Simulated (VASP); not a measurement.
# LiCl (I4/mmm) in VASP: single point with PBE

Aim: the single point of LiCl with PBE.

All numbers are computed with VASP 6.6.1; they aren't measurements. Logs are shortened: lines on timing, memory, paths and dates and some standing lists are left out, and cuts for length are marked.

## Step 1: The cell of the first run

It takes space group I4/mmm (No. 139, tetragonal). The conventional cell has a = 3.739 Å, b = 3.739 Å, c = 5.041 Å, α = 90.00°, β = 90.00°, γ = 90.00°. Around Li (site symmetry 4/mmm) lie 6 Cl at 2.52 to 2.64 Å. Cl (site symmetry 4/mmm) has 6 Li at 2.52 to 2.64 Å as nearest neighbours.

## Step 2: Single point, PBE (band edges of the strained film's bulk)

INCAR

```
SYSTEM = LiCl
  PREC = Accurate
  ENCUT = 520
  EDIFF = 1E-6
  ISMEAR = 0
  SIGMA = 0.1
  LREAL = .False.
  LASPH = .True.
  NELM = 100
  ALGO = Fast
  ISIF = 2
  LWAVE = .False.
  LCHARG = .False.
  GGA = PE
  ISYM = 0
  NBANDS = 12
```

KPOINTS

```
Automatic mesh
0
Gamma
  9 9 14
  0 0 0
```

POSCAR

```
LiCl
1.0
    3.7393999232      0.0000000000      0.0000001506
    0.0000000000      3.7393999232      0.0000001506
    1.8697000621      1.8697000621      2.5203235576
Li Cl
1 1
Direct
    0.0000000000      0.0000000000      0.0000000000
    0.5000000000      0.5000000000      0.0000000000
```

Potentials or basis: VASP PAW PBE potentials, release 64 (Li_sv, Cl).

The run is started by

```console
cat potpaw_PBE.64/Li_sv/POTCAR potpaw_PBE.64/Cl/POTCAR > POTCAR
mpirun -np 1 vasp_std > vasp.out
```

OUTCAR:

```text
SYSTEM = LiCl
   PREC = Accurate
   ENCUT = 520
   EDIFF = 1E-6
   ISMEAR = 0
   LREAL = .False.
   LASPH = .True.
   NELM = 100
   ISIF = 2
   GGA = PE
   ISYM = 0

 ion  position               nearest neighbor table
   1  0.000  0.000  0.000-   2 2.52   2 2.52
   2  0.500  0.500  0.000-   1 2.52   1 2.52

IMPORTANT INFORMATION: All symmetrisations will be switched off!
NOSYMM: (Re-)initialisation of all symmetry stuff for point group C_1.

----------------------------------------------------------------------------------------

                                     Primitive cell

  volume of cell :      35.2420

  direct lattice vectors                    reciprocal lattice vectors
     3.739399923  0.000000000  0.000000151     0.267422595  0.000000008 -0.198387249
     0.000000000  3.739399923  0.000000151     0.000000008  0.267422595 -0.198387249
     1.869700062  1.869700062  2.520323558    -0.000000016 -0.000000016  0.396774476

  length of vectors
     3.739399923  3.739399923  3.652887554     0.332974991  0.332974991  0.396774476

  position of ions in fractional coordinates (direct lattice)
     0.000000000  0.000000000  0.000000000
     0.500000000  0.500000000  0.000000000

  ion indices of the primitive-cell ions
   primitive index   ion index
                 1           1
                 2           2

----------------------------------------------------------------------------------------

 KPOINTS: Automatic mesh

Automatic generation of k-mesh.
 Grid dimensions read from file:
 generate k-points for:    9    9   14

 Generating k-lattice:

  Cartesian coordinates                     Fractional coordinates (reciprocal lattice)
     0.029713622  0.000000001 -0.022043028     0.111111111  0.000000000  0.000000000
     0.000000001  0.029713622 -0.022043028     0.000000000  0.111111111  0.000000000
    -0.000000001 -0.000000001  0.028341034    -0.000000000 -0.000000000  0.071428571

  Length of vectors
     0.036997221  0.036997221  0.028341034

  Shift w.r.t. Gamma in fractional coordinates (k-lattice)
     0.000000000  0.000000000  0.000000000

 -----------------------------------------------------------------------------
|                                                                             |
|           W    W    AA    RRRRR   N    N  II  N    N   GGGG   !!!           |
|           W    W   A  A   R    R  NN   N  II  NN   N  G    G  !!!           |
|           W    W  A    A  R    R  N N  N  II  N N  N  G       !!!           |
|           W WW W  AAAAAA  RRRRR   N  N N  II  N  N N  G  GGG   !            |
|           WW  WW  A    A  R   R   N   NN  II  N   NN  G    G                |
|           W    W  A    A  R    R  N    N  II  N    N   GGGG   !!!           |
|                                                                             |
|     Your reciprocal lattice and k-lattice belong to different lattice       |
|     classes:                                                                |
|                                                                             |
|        The reciprocal lattice is body-centered tetragonal,                  |
|        whereas your k-lattice is base-centered monoclinic.                  |
|                                                                             |
|     Results are often still useful ...                                      |
|                                                                             |
 -----------------------------------------------------------------------------

 WARNING: IBZKPT: internal override: KBLOWUP is changed to .FALSE.
      ... skipping the blow-up phase ...

 Subroutine IBZKPT returns following result:
 ===========================================

 Found    568 irreducible k-points:

 Following reciprocal coordinates:
            Coordinates               Weight
  0.000000  0.000000  0.000000      1.000000
  0.111111 -0.000000  0.000000      2.000000
  0.222222 -0.000000  0.000000      2.000000
  0.333333 -0.000000  0.000000      2.000000
  0.444444 -0.000000  0.000000      2.000000
 -0.000000  0.111111  0.000000      2.000000
[... 16 lines left out ...]
 -0.111111  0.222222  0.000000      2.000000
 -0.000000  0.333333  0.000000      2.000000
 [... further k-points ...]
   k-points           NKPTS =    568   k-points in BZ     NKDIM =    568   number of bands    NBANDS=     12
   number of dos      NEDOS =    301   number of ions     NIONS =      2
   total plane-waves  NPLWV =  21952
   dimension x,y,z NGX =    28 NGY =   28 NGZ =   28
   dimension x,y,z NGXF=    56 NGYF=   56 NGZF=   56
   ions per type =               1   1
   NGX,Y,Z   is equivalent  to a cutoff of  12.45, 12.45, 12.74 a.u.
   NGXF,Y,Z  is equivalent  to a cutoff of  24.90, 24.90, 25.49 a.u.
 SYSTEM =  LiCl
   PREC   = accura    normal or accurate (medium, high low for compatibility)
   ISTART =      0    job   : 0-new  1-cont  2-samecut
   ICHARG =      2    charge: 1-file 2-atom 10-const
   ISPIN  =      1    spin polarized calculation?
   LNONCOLLINEAR =      F non collinear calculations
   LSORBIT =      F    spin-orbit coupling
   LASPH  =      T    aspherical Exc in radial PAW
   ENCUT  =  520.0 eV  38.22 Ry    6.18 a.u.   6.95  6.95  6.79*2*pi/ulx,y,z
   NELM   =    100;   NELMIN=  2; NELMDL= -5     # of ELM steps
   EDIFF  = 0.1E-05   stopping-criterion for ELM
   LREAL  =      F    real-space projection
   EDIFFG = 0.1E-04   stopping-criterion for IOM
   NSW    =      0    number of steps for IOM
   IBRION =     -1    ionic relax: 0-MD 1-quasi-New 2-CG
   NFREE  =      0    steps in history (QN), initial steepest desc. (CG)
   ISIF   =      2    stress and relaxation
   ISYM   =      0    0-nonsym 1-usesym 2-fastsym
   POTIM  = 0.5000    time-step for ionic-motion
   TEBEG  =    0.0;   TEEND  =   0.0 temperature during run
   PSTRESS=    0.0 pullay stress
   NELECT =      10.0000    total number of electrons
   NUPDOWN=      -1.0000    fix difference up-down
   EMIN   =  10.00;   EMAX   =-10.00  energy-range for DOS
   EFERMI =   0.00;   METHOD = LEGACY
   ISMEAR =     0;   SIGMA  =   0.10  broadening in eV -4-tet -1-fermi 0-gaus
   EFERMI_NEDOS =   21; number of points for ismear=-14 and -15
   IALGO  =     68    algorithm
   IMIX   =      4    mixing-type and parameters
     AMIX     =   0.40;   BMIX     =  1.00
     AMIX_MAG =   1.60;   BMIX_MAG =  1.00
  volume/ion in A,a.u.               =      17.62       118.91
  Fermi-wavevector in a.u.,A,eV,Ry     =   1.075775  2.032920 15.745913  1.157292
  Thomas-Fermi vector in A             =   2.211641
   LORBIT       =      0    0 simple, 1 ext, 2 COOP (PROOUT), +10 PAW based schemes
   GGA     = PE    functional components
   LHFCALC =     F    Hartree Fock is set to
   AEXX    =    0.0000 exact exchange contribution
   IVDW    =     0    specifies the selected vdW correction
   LEPSILON=     F    determine dielectric tensor
   LRPA    =     F    only Hartree local field effects (RPA)
 non-spin polarized calculation
 RMM-DIIS sequential band-by-band and
 Gauss-broadening in eV      SIGMA  =   0.10
  energy-cutoff  :      520.00
  volume of cell :       35.24
 maximum number of plane-waves:       968
   NGX = 13   NGY = 13   NGZ = 13

 number of electron      10.0000007 magnetization

 Free energy of the ion-electron system (eV)
  ---------------------------------------------------
  ext. energy  EPLUGINS =         0.00000000
  ---------------------------------------------------
  free energy    TOTEN  =        -7.37865850 eV

  energy without entropy =       -7.37865850  energy(sigma->0) =       -7.37865850

 E-fermi :   0.8032     XC(G=0):  -8.5410

 val. band max:        0.3042812702   @ k =   0.0000   0.0000   0.0000
 cond. band min:       6.3600045705   @ k =   0.0000   0.0000   0.0000
 fundamental gap:      6.0557233003
 Fermi energy:         0.8032291014

 k-point     1 :       0.0000    0.0000    0.0000
  band No.  band energies     occupation
      1     -43.3388      2.00000
      2     -12.9904      2.00000
      3       0.1604      2.00000
      4       0.3043      2.00000
      5       0.3043      2.00000
      6       6.3600      0.00000
      7      12.0413      0.00000
      8      12.0413      0.00000
      9      12.4417      0.00000
     10      14.2324      0.00000
     11      14.2331      0.00000
     12      14.4153      0.00000

 k-point     2 :       0.1111   -0.0000    0.0000
  band No.  band energies     occupation
      1     -43.3386      2.00000
      2     -12.9358      2.00000
      3      -0.1578      2.00000
      4       0.2046      2.00000
      5       0.2617      2.00000
      6       6.7369      0.00000
      7      11.4526      0.00000
      8      11.8967      0.00000
      9      12.3125      0.00000
     10      13.1355      0.00000
     11      13.4592      0.00000
     12      14.9558      0.00000

 k-point     3 :       0.2222   -0.0000    0.0000
  band No.  band energies     occupation
      1     -43.3380      2.00000
      2     -12.7918      2.00000
      3      -1.0063      2.00000
      4       0.1519      2.00000
      5       0.1583      2.00000
      6       7.2767      0.00000
      7      10.9071      0.00000
      8      10.9459      0.00000
      9      11.4454      0.00000
     10      13.7957      0.00000
     11      13.8315      0.00000
     12      15.4381      0.00000
[... 286 lines left out ...]
 k-point    23 :      -0.1111    0.2222    0.0000
  band No.  band energies     occupation
      1     -43.3380      2.00000
      2     -12.8050      2.00000
      3      -0.7532      2.00000
      4      -0.0367      2.00000
      5       0.0896      2.00000
      6       7.5346      0.00000
      7      10.6622      0.00000
      8      10.7213      0.00000
      9      12.0285      0.00000
     10      12.8340      0.00000
     11      14.7602      0.00000
     12      15.9337      0.00000

 k-point    24 :      -0.0000    0.3333    0.0000
  band No.  band energies     occupation
      1     -43.3372      2.00000
      2     -12.6170      2.00000
      3      -1.8284      2.00000
      4       0.0479      2.00000
      5       0.1048      2.00000
      6       7.2280      0.00000
      7      10.0520      0.00000
      8      10.4820      0.00000
      9      11.6819      0.00000
     10      15.1307      0.00000
     11      15.2786      0.00000
     12      15.9993      0.00000

 [... further k-points ...]

------------------------ aborting loop because EDIFF is reached ----------------------------------------

  FORCE on cell =-STRESS in cart. coord.  units (eV):
  Direction    XX          YY          ZZ          XY          YZ          ZX
  --------------------------------------------------------------------------------------
  -------------------------------------------------------------------------------------
  Total       -0.2961912     -0.2961881     -0.0221322      0.0000138      0.0000732      0.0000740
  in kB      -13.4655061    -13.4653653     -1.0061785      0.0006253      0.0033272      0.0033642
  external PRESSURE =      -9.3123500 kB  Pullay stress =       0.0000000 kB

 VOLUME and BASIS-vectors are now :
 -----------------------------------------------------------------------------
  energy-cutoff  :      520.00
  volume of cell :       35.24
      direct lattice vectors                 reciprocal lattice vectors
     3.739399923  0.000000000  0.000000151     0.267422595  0.000000008 -0.198387249
     0.000000000  3.739399923  0.000000151     0.000000008  0.267422595 -0.198387249
     1.869700062  1.869700062  2.520323558    -0.000000016 -0.000000016  0.396774476

 POSITION                                       TOTAL-FORCE (eV/Angst)
 -----------------------------------------------------------------------------------
      0.00000      0.00000      0.00000        -0.000001      0.000001     -0.000001
      1.86970      1.86970      0.00000         0.000001     -0.000001      0.000001
 -----------------------------------------------------------------------------------
    total drift:                                0.000002     -0.000002     -0.000000

  FREE ENERGIE OF THE ION-ELECTRON SYSTEM (eV)
  ---------------------------------------------------
  free  energy   TOTEN  =        -7.3786585012 eV

  energy  without entropy=       -7.3786585012  energy(sigma->0) =       -7.37865850
```

Run time: 5.9 min. Hardware: 1 thread of AMD EPYC 7R43 (Zen 3), shared host; peak memory 0.28 GiB.

What came out:

- Free energy: -7.3787 eV
- Band gap on the k mesh: 6.06 eV, direct

Caveat: the cutoff is under 1.25 times the usual one of these potentials, so pressure, stress and relaxed cells hold a basis-set (Pulay) error; an odd mesh through Γ misses points on the zone boundary, where band edges often lie.
